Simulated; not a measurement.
Runs of the program on Bi2Te2Se. It takes space group R-3m (No. 166, trigonal). The conventional cell has a = 4.322 Å, b = 4.322 Å, c = 31.757 Å, α = 90.00°, β = 90.00°, γ = 120.00°. Around Bi (site symmetry 3m) lie 3 Te at 3.05 Å and 3 Se at 3.11 Å. Around Te (site symmetry 3m) lie 3 Bi at 3.05 Å. Se (site symmetry -3m) has 6 Bi at 3.11 Å as nearest neighbours. The cell is a database's computed one.

| level | cutoff (eV) | gap on the mesh (eV) | pressure (GPa) | largest force (eV/Å) |
| --- | --- | --- | --- | --- |
| r2SCAN | 190 | 0.73 | 0.1 | 0.06 |
| PBEsol | 190 | 0.41 | -1.4 | 0.05 |
| LDA | 191 | (b) | -2.6 | 0.13 |
| RPBE | 190 | (a) | 2.3 | 0.18 |
| BLYP | 190 | 0.52 | 4.0 | 0.35 |

Alike in all rows: task band structure; potentials or basis all-electron LAPW, scalar-relativistic; no spin polarisation; cell as given; k mesh 7 × 7 × 7; smearing fermi-dirac 0.05 eV; basis error allowed 0.002 eV/atom.

Problem. Estimate the missing entries.

Solution. (a) 0.55; (b) 0.37.

Caveats: spin-orbit coupling is left out, which as a rule narrows the gap of such compounds by several tenths of an eV.

A k mesh can miss the band edges, and the runs leave out spin-orbit coupling on Bi, Se, Te.

Runs at the PBE level aren't shown here.

Wall-clock times with 5 atoms in the input: RPBE band structure, 12 s; LDA band structure, 12 s; BLYP band structure, 12 s; PBEsol band structure, 12 s; r2SCAN band structure, 14 s. They ran on 4 threads of AMD EPYC 9R45 (Zen 5). Each time covers all that its run computed. The hosts were shared, and the program was a development build.
